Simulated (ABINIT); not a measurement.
The system is SrGaSnH.

```xyz
4
Lattice="4.4829 0.0000 0.0000 -2.2414 3.8823 0.0000 0.0000 0.0000 5.1912" Properties=species:S:1:pos:R:3 pbc="T T T"
Sn    0.0000    2.5882    2.3469
Sr    0.0000    0.0000    0.0000
Ga    2.2415    1.2941    3.1178
H     2.2415    1.2941    4.8621
```

- Program: ABINIT 10.8.3 (patched build)
- Task: single point
- Functional: PBE
- Potentials or basis: JTH PAW PBE v2.0
- Cutoff: 680 eV
- k mesh: 7 × 7 × 5
- Occupations: fermi-dirac, width 0.05 eV
- Spin: no spin polarisation

On this cell: pressure -0.2 GPa; largest force 0.020 eV/Å; band gap on the k mesh 0.52 eV, indirect (least direct gap 0.67 eV).

The same run follows on a disturbed copy (atoms moved at random, drawn with an rms of 0.05 Å):

```
Sn Sr Ga H
1.0
     4.48290    0.00000    0.00000
    -2.24145    3.88231    0.00000
     0.00000    0.00000    5.19120
Sn Sr Ga H
1 1 1 1
Direct
  0.33038 0.68411 0.45537
  0.00016 0.99438 0.00449
  0.65235 0.33091 0.59838
  0.65986 0.34031 0.93270
```

Q: What changes?

A: The energy moves by +8.0 meV/atom; pressure 0.1 GPa; largest force 0.616 eV/Å; band gap on the k mesh 0.32 eV, indirect (least direct gap 0.51 eV).

Forces in eV/Å, atoms in the order of the input:
```
Sn   0.038 -0.609 -0.086
Sr  -0.154  0.102 -0.050
Ga   0.096  0.527  0.052
H    0.021 -0.021  0.083
```

Stress tensor (GPa, compression positive):
```
-0.48  0.01 -0.01
 0.01  0.70  0.51
-0.01  0.51 -0.05
```

Caveats: spin-orbit coupling is left out, which moves the levels of the heavy elements; an odd mesh through Γ misses points on the zone boundary, where band edges often lie.

Run times: of two timed runs behind this (PBE single point; inputs of 4 atoms), the shorter took 2.4 min of wall time and the longer 8.8 min, on one thread of Arm Neoverse V1. Launch command: `abinit run.abi > log 2>&1`. The hosts were shared, so the times are rough.
